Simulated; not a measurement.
Input of a run:

The input input.yaml:

```yaml
crystal:
  lattice:
    - [0.0, 3.2125, 3.2125]
    - [3.2125, 0.0, 3.2125]
    - [3.2125, 3.2125, 0.0]
  atoms:
    - { symbol: Pt, position: [0.0, 0.0, 0.0] }
    - { symbol: Sn, position: [0.75, 0.75, 0.75] }
    - { symbol: Sn, position: [0.25, 0.25, 0.25] }
hamiltonian:
  xc: pbesol
  pseudopotentials: { kind: paw }
kpoints:
  mp_grid: { grid: [7, 7, 7] }
scf:
  occupations: { method: fermi_dirac, width: 0.05 }
output:
  forces: true
  stress: true
  eigenvalues: true
relax:
  f_tol: 0.01
  max_steps: 40
  cell: { stress_tol: 0.05, p_target: 5.0 }
```

Potentials or basis: built-in PAW.

The run is started by

```bash
$ dft run input.yaml --threads 2 --pin off --max-ram 5632MiB --backend cpu --events-out ev --progress --plain --runs-dir out
```

Q: Predict the relaxed volume.

A: 21.53 Å³/atom.

Q: Predict the space group after relaxing (to 0.05 Å).

A: Fm-3m (No. 225).

Step by step:
```tsv
step	energy change (eV)	largest force (eV/Å)	volume (Å³)
1	0.0000	0.0000	66.31
2	0.0302	0.0000	64.74
3	0.0348	0.0000	64.59
4	0.0355	0.0000	64.59
```

Caveat: the plane-wave basis is chosen anew once the cell has moved, so the energies of steps on either side of that aren't comparable; the PAW data sets come from PBE, with cores solved anew for the run's functional, which leaves a small shift of forces and pressure. Spin-orbit coupling is left out, which matters for the levels of Pt.

The PBEsol cell relaxation behind this (3 atoms in its input) took 3.4 s of wall time on 2 threads of Intel Xeon 6975P-C (Granite Rapids), with a peak memory of 0.42 GiB. The host was shared with other jobs. The program was a development build.
